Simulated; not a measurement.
**Ni: no result**

Ni is taken as a measured crystal structure (space group Fm-3m), 1 atom in the cell. Source: COD entry 9013024; it may be a high-temperature, high-pressure or metastable form.

The calculation used a development build ahead of 0.2.0, DFT, PBE, PAW, plane waves, scalar-relativistic.

```yaml
crystal:
  lattice:
    - [0.0, 1.762, 1.762]
    - [1.762, 0.0, 1.762]
    - [1.762, 1.762, 0.0]
  atoms:
    - { symbol: Ni, position: [0.0, 0.0, 0.0], spin: 2.0 }
magnetization:
  spin_polarized: true
hamiltonian:
  xc: pbe
  pseudopotentials: { kind: paw }
basis:
  ecutwfc: 420
kpoints:
  mp_grid: { grid: [11, 11, 11] }
scf:
  occupations: { method: fermi_dirac, width: 0.05 }
  lower_state_search: "off"
  algorithm: density_mixing
  max_iter: 70
  mixing: { algorithm: anderson, ndim: 1, beta: 0.7, preconditioner: none }
output:
  forces: true
  stress: true
```

The starting density is a sum of atomic densities.

A small moment in a metal is sensitive to the mesh and the smearing. With one magnetic atom in the cell its copies can only be parallel; orders in a larger cell may lie lower. Only one magnetic start was run, with no search, so the state need not be the lowest.

Launched as:
```sh
dft run input.yaml --threads 2 --pin off --max-ram 5120MiB --backend cpu --events-out ev --progress --plain --runs-dir out
```

It took 10 s on 2 threads of Intel(R) Xeon(R) Platinum 8259CL CPU @ 2.50GHz (Skylake/Cascade Lake), on a shared host, peak memory 0.28 GiB.

```
SCF iter   1: F=—  HF=-5839.452725 eV  |F-HF|=—  |Δ(HF+E_count)|=         —  Δρ=1.26e-1 (↑1.14e-1 ↓1.26e-1)  dr2=1.01e-2  dr2_m=1.44e0  M=0.942 μB ∫|m|=1.050 μB  β_m=1.32  ethr=5.82e-5  ⟨swp⟩=1.0  Hψ=10690  notcnv=0
Mixer restart at iter 1: flushing history
spin-set hold released at iteration 1 (the charge has settled, or the pull on large starting moments outlasts its swing): the magnetisation degrees of freedom join the quasi-Newton model from the next iteration; the mixer history was flushed
SCF iter   2: F=—  HF=-5839.461717 eV  |F-HF|=—  |Δ(HF+E_count)|=   8.99e-3  Δρ=2.03e-2 (↑2.03e-2 ↓1.35e-2)  dr2=4.56e-3  dr2_m=2.68e-2  M=0.764 μB ∫|m|=0.943 μB  β_m=2.60  ethr=5.63e-5  ⟨swp⟩=2.2  Hψ=3168  notcnv=0
SCF iter   3: F=—  HF=-5839.697777 eV  |F-HF|=—  |Δ(HF+E_count)|=   2.36e-1  Δρ=4.09e-2 (↑4.09e-2 ↓3.93e-2)  dr2=2.68e-4  dr2_m=1.61e-1  M=0.720 μB ∫|m|=0.843 μB  β_m=2.36  ethr=2.53e-5  ⟨swp⟩=2.2  Hψ=3164  notcnv=0
SCF iter   4: F=—  HF=-5839.559183 eV  |F-HF|=—  |Δ(HF+E_count)|=   1.39e-1  Δρ=4.35e-2 (↑4.35e-2 ↓3.02e-2)  dr2=1.31e-2  dr2_m=1.35e-1  M=0.600 μB ∫|m|=0.743 μB  β_m=0.74  ethr=1.49e-6  ⟨swp⟩=3.0  Hψ=3521  notcnv=0  defer=1
SCF iter   5: F=—  HF=-5839.724664 eV  |F-HF|=—  |Δ(HF+E_count)|=   1.65e-1  Δρ=2.21e-2 (↑9.70e-3 ↓2.21e-2)  dr2=5.56e-2  dr2_m=5.56e-3  M=0.603 μB ∫|m|=0.725 μB  β_m=2.80  ethr=1.49e-6  ⟨swp⟩=3.1  Hψ=4357  notcnv=0  defer=3
[... 58 iterations left out ...]
SCF iter  64: F=—  HF=-6142.837444 eV  |F-HF|=—  |Δ(HF+E_count)|=    1.07e2  Δρ=1.52e0 (↑1.52e0 ↓1.52e0)  dr2=5.13e2  dr2_m=3.13e-11  M=0.000 μB ∫|m|=0.000 μB  β_m=0.70  ethr=1.49e-6  ⟨swp⟩=6.2  Hψ=8598  notcnv=0  defer=64
SCF iter  65: F=—  HF=-6035.532079 eV  |F-HF|=—  |Δ(HF+E_count)|=    1.07e2  Δρ=1.52e0 (↑1.52e0 ↓1.52e0)  dr2=5.13e2  dr2_m=1.12e-11  M=-0.000 μB ∫|m|=0.000 μB  β_m=0.70  ethr=1.49e-6  ⟨swp⟩=8.7  Hψ=10441  notcnv=0  defer=112
SCF iter  66: F=—  HF=-6142.837486 eV  |F-HF|=—  |Δ(HF+E_count)|=    1.07e2  Δρ=1.52e0 (↑1.52e0 ↓1.52e0)  dr2=5.13e2  dr2_m=2.86e-12  M=0.000 μB ∫|m|=0.000 μB  β_m=0.70  ethr=1.49e-6  ⟨swp⟩=6.2  Hψ=8560  notcnv=0  defer=64
SCF iter  67: F=—  HF=-6035.532097 eV  |F-HF|=—  |Δ(HF+E_count)|=    1.07e2  Δρ=1.52e0 (↑1.52e0 ↓1.52e0)  dr2=5.13e2  dr2_m=4.16e-11  M=-0.000 μB ∫|m|=0.000 μB  β_m=0.70  ethr=1.49e-6  ⟨swp⟩=8.6  Hψ=10358  notcnv=0  defer=112
SCF iter  68: F=—  HF=-6142.837147 eV  |F-HF|=—  |Δ(HF+E_count)|=    1.07e2  Δρ=1.52e0 (↑1.52e0 ↓1.52e0)  dr2=5.13e2  dr2_m=1.83e-11  M=0.000 μB ∫|m|=0.000 μB  β_m=0.70  ethr=1.49e-6  ⟨swp⟩=1.0  Hψ=10522  notcnv=0
SCF iter  69: F=—  HF=-6035.531905 eV  |F-HF|=—  |Δ(HF+E_count)|=    1.07e2  Δρ=1.52e0 (↑1.52e0 ↓1.52e0)  dr2=5.13e2  dr2_m=1.50e-12  M=0.000 μB ∫|m|=0.000 μB  β_m=0.70  ethr=1.49e-6  ⟨swp⟩=12.7  Hψ=25536  notcnv=0
SCF iter  70: F=—  HF=-6142.839598 eV  |F-HF|=—  |Δ(HF+E_count)|=    1.07e2  Δρ=1.52e0 (↑1.52e0 ↓1.52e0)  dr2=5.13e2  dr2_m=4.23e-13  M=0.000 μB ∫|m|=0.000 μB  β_m=0.70  ethr=1.49e-6  ⟨swp⟩=8.0  Hψ=24212  notcnv=0
did not converge after 70 iterations: dr2 = 5.13e2 (threshold 1.00e-7), under the density mixer `anderson` [...]
```

What is going wrong, and which changes make it converge?

The run falls into a cycle of 2 steps and the residual stays around 5e+02 eV: the energy estimate swings by 110 eV, as each step overshoots and the next one undoes it. The setting at fault is “linear mixing, β 0.7, no preconditioner”: with the default settings (MSR1 mixing, preconditioner none) the same cell converges in 10 iterations, spin-polarised, site moments Ni1 0.62 μB, total 0.58 μB per cell, no gap on the k-mesh. The step is too long for the response of this metal; Kerker's filter doesn't cure it, so long-wavelength sloshing isn't the whole cause. Changes that cure it: mixing history raised to 8 (13 iterations); β lowered to 0.175 (65 iterations). Converges, but to another state than the default run: a switch to direct minimisation allowed after 20 iterations, with a limit of 70 (29 iterations, a free energy 57.6 meV/atom higher, pressure -1.9 GPa against -1.2, moments Ni1 0.00 μB against Ni1 0.62). No help: Kerker preconditioner added (cycles, last residual 1e+02 eV).
